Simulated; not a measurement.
The system is InTe.

```
Te In
1.0
     0.00000    3.08000    3.08000
     3.08000    0.00000    3.08000
     3.08000    3.08000    0.00000
Te In
1 1
Direct
  0.50000 0.50000 0.50000
  0.00000 0.00000 0.00000
```

Base run:

```yaml
Program: an electronic-structure code
Functional: RPBE
Potentials_or_basis: all-electron LAPW, scalar-relativistic
Cutoff: 198 eV (chosen from the basis error)
Basis_error_allowed: 0.001 eV/atom
k_mesh: 8 × 8 × 8
Occupations: gaussian, width 0.1 eV
Spin: no spin polarisation
```

Its results: pressure 4.7 GPa.

Task: The run is repeated on the same cell with these changes: functional from RPBE to BLYP; occupations from gaussian, width 0.1 eV to fermi-dirac, width 0.05 eV. What comes out?

Result: Pressure 7.0 GPa.

Timing: of two timed runs behind this (inputs of 2 atoms), the shorter needed 8.9 s of wall time and the longer 13 s, on one thread of Arm Neoverse V1. The hosts were shared, so the times are rough. The program was a development build.
